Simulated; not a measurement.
# Settings and field gradients in NaH₂N

Cell: a structure deposited in the COD whose atoms were relaxed with PBE, the cell held.

```cif
data_NaH2N
_symmetry_space_group_name_H-M 'Fddd:1'
_symmetry_Int_Tables_number 70
_cell_length_a 8.0610
_cell_length_b 8.9490
_cell_length_c 10.4560
_cell_angle_alpha 90.000
_cell_angle_beta 90.000
_cell_angle_gamma 90.000
loop_
_atom_site_label
_atom_site_type_symbol
_atom_site_symmetry_multiplicity
_atom_site_Wyckoff_symbol
_atom_site_fract_x
_atom_site_fract_y
_atom_site_fract_z
Na Na 16 g 0.5000 0.5000 0.8562
H H 32 h 0.3190 0.4596 0.5679
N N 16 e 0.2379 0.5000 0.5000
```

One atom of each set is listed; the run and its k-mesh use a cell of 16 atoms with edges of 6.88, 6.60, 6.02 Å.

Reference run. The numbers come from a DFT calculation (PBE, plane waves and PAW, scalar-relativistic, 420 eV cutoff, Γ-centred 6×6×6 k-points, Fermi–Dirac smearing 0.02 eV).

It gives V_zz (10²¹ V/m²) N -7.15 (η 0.83), H 3.68 (η 0.11), Na -0.99 (η 0.48). Each of these runs changes the input as listed (caps on SCF iterations aside):

A. scf.convergence.dr2_threshold: not typed → 1e-08; basis.ecutrho_ratio: not typed → 4
B. scf.occupations: {method: fermi_dirac, width: 0.02} → {method: fermi_dirac, width: 2.0}

(1) How does each run end, and how far do the gradients move?

Answers

(1) 

```csv
run,N V_zz (η),H V_zz (η),Na V_zz (η),"largest change of a gradient tensor, all atoms",note
A,-7.15 (0.83),3.68 (0.11),-0.99 (0.48),0.00,converged
B,2.75 (0.57),3.39 (0.05),-0.20 (0.76),4.98,converged; on N the largest value lies along another axis
```

Run B moves them most, on N (V_zz from -7.15 to 2.75); against its own size the tensor moves most on Na among sites above 0.3 (by 0.80, V_zz from -0.99 to -0.20). Run B holds a smearing of electronvolts, so its numbers aren't properties of the crystal.

On the reference run: The entry's hydrogen positions were far off; the other atoms hardly move on relaxation.

Run times: 3 timed runs behind this (inputs of 16 atoms) took 25 to 64 s of wall time each, on one thread of Arm Neoverse V2. Launch command: `dft run input.yaml --threads 1 --pin off --max-ram 2560MiB --backend cpu --events-out ev --progress --plain --runs-dir out`. The hosts were shared with other jobs. The program was a development build.
